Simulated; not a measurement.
# Al2O3 (R3m): relaxation of cell and atoms with r2SCAN

Aim: the relaxation of cell and atoms of Al2O3 with r2SCAN.

Program: an electronic-structure code. These are calculated values, not measurements. Logs are shortened: lines on timing, memory, paths and dates and some standing lists are left out, and cuts for length are marked.

## (1) The crystal as given

The structure is trigonal, space group R3m (No. 160). The conventional cell has a = 3.002 Å, b = 3.002 Å, c = 17.300 Å, α = 90.00°, β = 90.00°, γ = 120.00°. Around Al (site symmetry 3m) lie 5 O at 1.73 to 1.96 Å. Around Al (site symmetry 3m) lie 6 O at 1.96 to 1.98 Å. O (site symmetry 3m) has 4 Al at 1.96 Å as nearest neighbours. Around O (site symmetry 3m) lie 4 Al at 1.92 to 1.98 Å. O (site symmetry 3m) has 3 Al at 1.73 Å as nearest neighbours.

Measurements of this composition are mostly on another form, of space group No. 167.

## (2) Relaxation of cell and atoms, r2SCAN

File input.yaml:

```yaml
crystal:
  lattice:
    - [1.500843248, 0.8665122532, 5.76671378]
    - [-1.500843248, 0.8665122532, 5.76671378]
    - [0.0, -1.7330245065, 5.76671378]
  atoms:
    - { symbol: Al, position: [0.30673961, 0.30673961, 0.30673961] }
    - { symbol: Al, position: [0.80706128, 0.80706128, 0.80706128] }
    - { symbol: O, position: [0.19349481, 0.19349481, 0.19349481] }
    - { symbol: O, position: [0.41787587, 0.41787587, 0.41787587] }
    - { symbol: O, position: [0.97182741, 0.97182741, 0.97182741] }
hamiltonian:
  xc: r2scan
  pseudopotentials: { kind: paw }
kpoints:
  mp_grid: { grid: [10, 10, 10] }
scf:
  occupations: { method: fermi_dirac, width: 0.05 }
output:
  forces: true
  stress: true
  eigenvalues: true
  write_density: true
  write_potential: true
  elf: true
  volumetric_format: npy
relax:
  f_tol: 0.01
  max_steps: 40
  cell: { stress_tol: 0.05 }
```

Potentials or basis: built-in PAW.

On the command line:

```
dft run input.yaml --threads 2 --pin off --max-ram 5632MiB --backend cpu --events-out ev --progress --plain --runs-dir out
```

What it wrote:

```text
Warning: RAYON_NUM_THREADS=2 ignored (pool sized by the plan → 2); use --threads N
basis.fft_grid_basis auto: the FFT boxes are laid along the combinations [[1, -1, 0], [0, 1, 0], [0, -1, 1]] of the cell's own vectors, 3.002, 6.021 and 3.002 Å long. The dense box has 24×45×24 points. Along the cell's own vectors, as sized, it would have 45×45×45, 3.52 times as many. Of the 6 symmetry operations that the crystal satisfies within crystal.symmetry.tolerance (time reversal apart; of a slab, those that keep its plane) the dense box along the cell's own vectors carries 6, and the one as laid loses 4 of those. basis.fft_grid_basis: typed keeps the cell's own vectors: state it where this run's energies or levels are differenced outside the engine with another run's, or held beside a run that keeps those vectors. Those combinations have planes normal to reciprocal vector 3, as the cell's own vectors have. Each planar average written beside output.write_density, output.write_potential has a row for each plane of the box: 24. The volumetric files lie along those combinations, not along the cell's own vectors: a cube or XSF file states them, and fields.json those of NumPy files.
Engine: dft, aarch64-unknown-linux-gnu
Pseudopotentials: kind: paw
Pseudopotential: Al, paw, valence charge 3, recommended cutoff 500 eV (meta_gga), Al.paw
Pseudopotential: O, paw, valence charge 6, recommended cutoff 500 eV (meta_gga), O.paw
Functional definition: r2SCAN
  parameter k0 = 0.174
  parameter k1 = 0.065
  parameter a1 = 4.9479
  exchange = r2scan_x(k0 = k0, k1 = k1, a1 = a1)
  correlation = r2scan_c
Crystal: 5 atoms, lattice volume = 44.998 Å³
Basis set: ecut = 500 eV, 1167 PW (Γ), FFT grids on a1−a2, a2, −a2+a3, exchange–correlation on 96×180×96 points (64 copies of the dense FFT grid, shifted against one another)
Bands: 17, of which v1, the nominal top of the filled ones, is band 12 counted from 1 (11 counted from 0)
Symmetry: 6 space group operations
Space group: R3m (ITA 160), of the structure as read, at distance tolerance 3.6e-5 Å
k-points: 116 of 1000 (time reversal used)
Non-local potential: Al, projectors of the file, l = 0: 2, l = 1: 2, l = 2: 1
Non-local potential: O, projectors of the file, l = 0: 2, l = 1: 2, l = 2: 1
PAW form: soft (Blöchl's): semilocal exchange-correlation on the pseudo side does not see the compensation charge
PAW frozen core: Al, regenerated for the run's functional (the file was generated under x = pbe(κ = 0.804, μ = 0.2195149727645171), c = pbe(β = 0.06672455060314922))
PAW frozen core: O, regenerated for the run's functional (the file was generated under x = pbe(κ = 0.804, μ = 0.2195149727645171), c = pbe(β = 0.06672455060314922))
PAW one-centre angular grid: Al, 302 points (default); XC on 160 Gauss nodes
PAW one-centre angular grid: O, 302 points (default); XC on 160 Gauss nodes
Initial density: superposition of atomic densities (neutral atoms: chi_scale 0, normalization atom), corrected by the library's trained network
Initial wavefunctions: pseudopotential atomic-orbital guess
Functional: x = r2scan, c = r2scan; τ floored in thin density (d = 2e-4 eV/Å³)
SCF iter   1: F=—  HF=-2794.552302 eV  |F-HF|=—  |Δ(HF+E_count)|=         —  Δρ=9.19e-3  dr2=3.99e-2  dr2_τ=3.22e-1  ethr=1.77e-3  ⟨swp⟩=6.0  Hψ=11677  notcnv=0
preconditioner: auto → none  [insulator: Δε(μ)=5.097 eV  Ē_g=18.158 eV  σ=0.050 eV  W_gap=1.00  n_scr=10 (ndim 8)  ℏωp=27.1 eV  f_vac=0.000  D(μ)=0.00/eV (n_scr^D=0)  ε∞_Penn≈3.2]
SCF iter   2: F=—  HF=-2794.780756 eV  |F-HF|=—  |Δ(HF+E_count)|=   2.28e-1  Δρ=5.57e-3  dr2=5.32e-3  dr2_τ=1.29e-3  ethr=1.66e-4  ⟨swp⟩=3.0  Hψ=5132  notcnv=0  defer=116
SCF iter   3: F=—  HF=-2794.780549 eV  |F-HF|=—  |Δ(HF+E_count)|=   2.06e-4  Δρ=2.24e-3  dr2=1.11e-3  dr2_τ=1.51e-4  ethr=2.22e-5  ⟨swp⟩=2.9  Hψ=3282  notcnv=0  defer=116
SCF iter   4: F=—  HF=-2794.780519 eV  |F-HF|=—  |Δ(HF+E_count)|=   3.04e-5  Δρ=1.18e-3  dr2=5.18e-4  dr2_τ=7.62e-5  ethr=4.63e-6  ⟨swp⟩=2.0  Hψ=2924  notcnv=0  defer=116
SCF iter   5: F=—  HF=-2794.780379 eV  |F-HF|=—  |Δ(HF+E_count)|=   1.40e-4  Δρ=1.23e-4  dr2=4.62e-6  dr2_τ=5.19e-7  ethr=2.16e-6  ⟨swp⟩=2.5  Hψ=2872  notcnv=0  defer=116
SCF iter   6: F=—  HF=-2794.780379 eV  |F-HF|=—  |Δ(HF+E_count)|=   1.97e-7  Δρ=6.63e-5  dr2=1.59e-6  dr2_τ=1.56e-7  ethr=1.92e-8  ⟨swp⟩=2.0  Hψ=3180  notcnv=0  defer=116
SCF iter   7: F=—  HF=-2794.780379 eV  |F-HF|=—  |Δ(HF+E_count)|=   9.72e-8  Δρ=2.81e-5  dr2=3.01e-7  dr2_τ=1.25e-8  ethr=6.61e-9  ⟨swp⟩=2.3  Hψ=3019  notcnv=0  defer=116
SCF iter   8: F=-2794.780379 eV  HF=-2794.780379 eV  |F-HF|=7.92e-10  |Δ(HF+E_count)|=   4.51e-9  Δρ=3.42e-6  dr2=3.19e-9  dr2_τ=5.15e-10  ethr=4.17e-10  ⟨swp⟩=12.6  Hψ=14496  notcnv=0
SCF 1 converged in 8 iterations: F = -2794.780379 eV  dr2 = 3.19e-9
relax step   1: F+E_penalty+E_count = -2794.78037874 eV  Δ(F+E_penalty+E_count) = +0.000e0 eV  max|allowed force component| = 2.320e-2 eV/Å  Δτ_max = 0.0000 Å  P = +0.681 GPa  Ω = 44.998 Å³  (8 SCF iters, dr2 threshold 1.00e-7 eV, accepted)
Crystal: 5 atoms, lattice volume = 45.065 Å³
Initial density: handed on by an earlier stage of this run
Initial wavefunctions: those handed on with the density
iter 1 solved again at ethr=2.07e-7 eV; its pass at ethr=3.10e-3 eV (dr2=4.98e-5 eV) is discarded
SCF iter   1: F=—  HF=-2794.780639 eV  |F-HF|=—  |Δ(HF+E_count)|=         —  Δρ=3.53e-4  dr2=4.91e-5  dr2_τ=1.55e-4  ethr=2.07e-7  ⟨swp⟩=2.3  Hψ=10894  notcnv=0
preconditioner: auto → none  [insulator: Δε(μ)=5.074 eV  Ē_g=18.016 eV  σ=0.050 eV  W_gap=1.00  n_scr=10 (ndim 8)  ℏωp=27.1 eV  f_vac=0.000  D(μ)=0.00/eV (n_scr^D=0)  ε∞_Penn≈3.3]
SCF iter   2: F=—  HF=-2794.780665 eV  |F-HF|=—  |Δ(HF+E_count)|=   2.57e-5  Δρ=1.40e-4  dr2=4.81e-6  dr2_τ=1.60e-6  ethr=2.04e-7  ⟨swp⟩=2.0  Hψ=3232  notcnv=0
[... 13 lines left out ...]
relax step   3: F+E_penalty+E_count = -2794.78073553 eV  Δ(F+E_penalty+E_count) = -7.112e-5 eV  max|allowed force component| = 9.111e-3 eV/Å  Δτ_max = 0.0008 Å  P = -0.012 GPa  Ω = 45.137 Å³  energy of the carried Pulay correction = -6.540e-5 eV  (4 SCF iters, dr2 threshold 5.00e-7 eV, accepted)
Initial wavefunctions: pseudopotential atomic-orbital guess (no wavefunctions were taken with the density)
iter 1 solved again at ethr=9.96e-9 eV; its pass at ethr=3.10e-3 eV (dr2=2.39e-6 eV) is discarded
SCF iter   1: F=—  HF=-2794.780785 eV  |F-HF|=—  |Δ(HF+E_count)|=         —  Δρ=9.10e-5  dr2=2.27e-7  dr2_τ=3.81e-8  ethr=9.96e-9  ⟨swp⟩=3.1  Hψ=17117  notcnv=0
preconditioner: auto → none  [insulator: Δε(μ)=5.064 eV  Ē_g=18.003 eV  σ=0.050 eV  W_gap=1.00  n_scr=10 (ndim 8)  ℏωp=27.1 eV  f_vac=0.000  D(μ)=0.00/eV (n_scr^D=0)  ε∞_Penn≈3.3]
SCF iter   2: F=—  HF=-2794.780796 eV  |F-HF|=—  |Δ(HF+E_count)|=   1.13e-5  Δρ=4.52e-5  dr2=4.65e-8  dr2_τ=4.02e-7  ethr=9.44e-10  ⟨swp⟩=2.0  Hψ=3189  notcnv=0
SCF iter   3: F=—  HF=-2794.780798 eV  |F-HF|=—  |Δ(HF+E_count)|=   2.22e-6  Δρ=2.16e-5  dr2=1.22e-8  dr2_τ=9.08e-8  ethr=1.94e-10  ⟨swp⟩=2.0  Hψ=3304  notcnv=0
SCF iter   4: F=—  HF=-2794.780799 eV  |F-HF|=—  |Δ(HF+E_count)|=   6.53e-7  Δρ=1.49e-6  dr2=1.40e-10  dr2_τ=3.83e-10  ethr=5.08e-11  ⟨swp⟩=2.0  Hψ=3238  notcnv=0
SCF iter   5: F=-2794.780799 eV  HF=-2794.780799 eV  |F-HF|=1.23e-11  |Δ(HF+E_count)|=   2.95e-9  Δρ=2.64e-7  dr2=9.74e-12  dr2_τ=1.71e-12  ethr=1.00e-12  ⟨swp⟩=5.6  Hψ=8137  notcnv=0
SCF 4 converged in 5 iterations: F = -2794.780799 eV  dr2 = 9.74e-12
relax step   4: F+E_penalty+E_count = -2794.78079887 eV  Δ(F+E_penalty+E_count) = -6.334e-5 eV  max|allowed force component| = 9.092e-3 eV/Å  Δτ_max = 0.0000 Å  P = -0.014 GPa  Ω = 45.137 Å³  stress off target by 1.94e-2 GPa  SCF on the basis re-selected at this cell (its energy is not comparable with the rows above)  (5 SCF iters)
basis re-selected at this cell: Δ(F+E_penalty+E_count) = -6.334e-5 eV, ΔP = -0.002 GPa vs the last step (what re-selecting the basis moved, of the pressure what is left beyond the Pulay correction that the steps carried, after the strain that the cell walked since its last selection, with what the two solves' SCF thresholds leave and, on support functions, any second-order correction that the steps lacked; it is no measure of the basis error at this ecutwfc). This SCF's stress stands 1.94e-2 GPa from its target on what of the cell is left free (relax.cell.stress_tol is 5.00e-2 GPa) and its largest allowed force component is 9.09e-3 eV/Å (relax.f_tol is 1.00e-2 eV/Å): within both
SCF converged after 5 iterations
Free energy (F): -2794.780799 eV
Harris-Foulkes:  -2794.780799 eV  (|F-HF|=1.23e-11)
Internal energy: -2794.780799 eV  (E = F + TS)
E sigma→0 (E₀):  -2794.780799 eV
Fermi energy:    9.954869 eV
--- Per-component energies (eV) ---
  E_band       = 3.094173
  E_kinetic    = 594.251282
  E_local      = -1039.406837  (includes V_loc(G=0)·N_el)
  E_nonlocal   = 159.633785
  E_hartree    = 386.823114
  E_xc         = -299.775101
  E_vxc        = -388.315788  (∫ρ·V_xc dr)
  E_paw        = -1428.331262  (= ΣΔE_a)
  E_vpaw       = -120.382123  (= ΣTr[D̂ρ^β])
  E_aug_tail   = 0.003268  (compensation charges beyond the density's cutoff)
  E_vtau       = 23.664356  (kinetic-family band-sum trace: ∫τ·v_τ [+ j·A + Jᵃ·Aᵃ] dr)
  E_ewald      = -1167.763010
  E_core_change = -0.216039  (= ΣΔE_core)
  E_smearing   = -0.000000  (= −TS)
  E_closure    = -0.000000  (closes the sum)
  Σ components = -2794.780799   (vs F -2794.780799, Δ=0.00e0)
--- Forces (eV/Å), atoms counted from 1 ---
  atom   1  Al     0.00000000     0.00000000    -0.00917611
  atom   2  Al    -0.00000000     0.00000000    -0.00346787
  atom   3  O      0.00000000    -0.00000000     0.00297637
  atom   4  O     -0.00000000    -0.00000000     0.00615817
  atom   5  O     -0.00000000    -0.00000000     0.00308727
  max |Σ_I F_I| component: 4.22e-4 eV/Å
--- Stress (GPa, compression-positive) ---
       -0.019401       0.000000      -0.000000
        0.000000      -0.019401      -0.000000
       -0.000000      -0.000000      -0.003243
  P = ⅓ Tr σ = -0.0140 GPa (-0.140 kbar)
--- Band table (eV; the first three rows and the last of 116) ---
  k-point 0: bands = ["-13.3970", "-11.6319", "-10.4822", "2.3567", "2.8938", "3.4307", "3.4307", "5.4859", "5.4859", "6.4011", "6.4011", "7.4123", "12.4768", "16.0111", "16.1543", "21.0043", "21.0043"]
  k-point 1: bands = ["-13.2972", "-11.5761", "-10.4436", "2.0752", "2.8194", "3.3687", "3.4594", "5.3077", "5.3665", "6.0343", "6.4064", "7.2745", "13.0374", "16.2851", "16.4653", "20.6060", "21.3258"]
  k-point 2: bands = ["-13.0200", "-11.4206", "-10.3546", "1.4458", "2.5208", "3.2128", "3.4027", "4.7151", "5.0894", "5.6521", "6.3908", "6.9386", "14.1716", "16.5800", "17.3319", "19.9222", "20.6788"]
  k-point 115: bands = ["-13.1654", "-12.2218", "-10.0675", "1.3020", "3.4166", "3.4166", "5.2810", "5.5584", "5.5584", "5.6006", "6.3415", "6.3415", "13.9170", "14.7177", "16.0277", "20.9221", "20.9221"]
--- Relaxed structure (3 steps of the walk, 3 accepted, 1 SCFs on fresh bases) ---
  F+E_penalty+E_count = -2794.78079887 eV   max|allowed force component| = 9.092e-3 eV/Å   (the final SCF, on the basis selected at the relaxed cell)
  cell:  # Å, volume = 45.1370 Å³
    - [1.5014533056181025, 0.8668644701575597, 5.7798750840571085]
    - [-1.5014533056181025, 0.8668644701575597, 5.7798750840571085]
    - [-5.213858019296045e-20, -1.7337289403652334, 5.779875084049592]
  atoms:
    - { symbol: Al, position: [0.306749791958723, 0.306749791958723, 0.3067497919587229] }
    - { symbol: Al, position: [0.8069852171294669, 0.8069852171294669, 0.8069852171294667] }
    - { symbol: O, position: [0.1935242523245337, 0.1935242523245337, 0.19352425232453369] }
    - { symbol: O, position: [0.41783983986068135, 0.41783983986068135, 0.41783983986068124] }
    - { symbol: O, position: [0.9718998787265949, 0.9718998787265949, 0.9718998787265946] }
```

It took 45 s on 2 threads of Arm Neoverse V2, shared host; peak memory 0.53 GiB.

What came out:

- Free energy: -2794.7808 eV
- Relaxed volume: 9.03 Å³/atom
- Relaxed cell: a = 6.034 Å, b = 6.034 Å, c = 6.034 Å, α = 28.82°, β = 28.82°, γ = 28.82°
- Space group after relaxing (to 0.05 Å): R3m (No. 160)
- Energy gained by relaxing: 0.1 meV/atom
- Ionic steps: 4
- Pressure after relaxing: 0.0 GPa
- Largest force after relaxing: 0.009 eV/Å
- Band gap on the k mesh: 5.06 eV, direct

Forces on the atoms (eV/Å):
```
Al   0.000  0.000 -0.009
Al   0.000  0.000 -0.003
O    0.000  0.000  0.003
O    0.000  0.000  0.006
O    0.000  0.000  0.003
```

Step by step:
| step | energy change (eV) | largest force (eV/Å) | volume (Å³) |
| --- | --- | --- | --- |
| 1 | 0.0000 | 0.0231 | 45.00 |
| 2 | -0.0003 | 0.0194 | 45.06 |
| 3 | -0.0004 | 0.0092 | 45.14 |
| 4 | -0.0004 | 0.0092 | 45.14 |

Final structure:
```yaml
crystal:
  lattice:
    - [1.50145, 0.86686, 5.77988]
    - [-1.50145, 0.86686, 5.77988]
    - [0.00000, -1.73373, 5.77988]
  atoms:
    - { symbol: Al, position: [0.30675, 0.30675, 0.30675] }
    - { symbol: Al, position: [0.80699, 0.80699, 0.80699] }
    - { symbol: O, position: [0.19352, 0.19352, 0.19352] }
    - { symbol: O, position: [0.41784, 0.41784, 0.41784] }
    - { symbol: O, position: [0.97190, 0.97190, 0.97190] }
```

Caveat: the plane-wave basis is chosen anew once the cell has moved, so the energies of steps on either side of that aren't comparable; the PAW data sets come from PBE, with cores solved anew for the run's functional, which leaves a small shift of forces and pressure.
